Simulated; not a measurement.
## NiO$_{2}$ (P-3m1)

Level of theory: DFT PBE+U+D3(BJ), scalar-relativistic, plane waves, PAW.

Plane waves to 420 eV, a k mesh through Γ of 12×12×6 on the computed 3-atom cell and Gaussian smearing (0.02 eV); U_eff Ni 6.20 eV on the d shells (Löwdin-orthogonalised atomic orbitals); no spin polarisation.

The structure is relaxed at this level of theory with its symmetry kept. Whether it is the stable form of this composition wasn't checked.

```xyz
3
Lattice="2.8077 0.0000 0.0000 -1.4039 2.4316 0.0000 0.0000 0.0000 4.4738" Properties=species:S:1:pos:R:3 pbc="T T T"
Ni    0.0000    0.0000    2.2369
O     1.4039    0.8105    3.1919
O     0.0000    1.6210    1.2819
```

```json
{
  "Space group": "P-3m1 (No. 164)",
  "Volume per atom": "10.18 Å³",
  "Kohn–Sham band gap": "1.23 eV, indirect from (-0.099, 0.198, 0.000) to (0.000, 0.284, -0.315)",
  "Löwdin character of the top 1 eV of the valence band": "O 2p 89 %, Ni 3d 9 %",
  "Löwdin character of the lowest 1 eV of the conduction band": "O 2p 55 %, Ni 3d 42 %",
  "Electron masses at the edge by Cartesian direction of the standard setting (m_e; degenerate bands sorted by energy; no spin-orbit coupling)": "x: 0.98; y: 0.54; z: 1.2",
  "Hole masses at the edge by Cartesian direction of the standard setting (m_e; degenerate bands sorted by energy; no spin-orbit coupling)": "x: 3.6; y: 2.1; z: 1.9",
  "Bader charges (e)": "Ni (1 in the cell) 1.40, O (2 in the cell) -0.70"
}
```

A ferromagnetic start lost its moments in a first run, so spin was left out; other magnetic orders weren't tried.

Cost: 11 runs of about 6.7 core-minutes in all, on Intel Xeon Platinum 8259CL (Skylake/Cascade Lake) (shared hosts).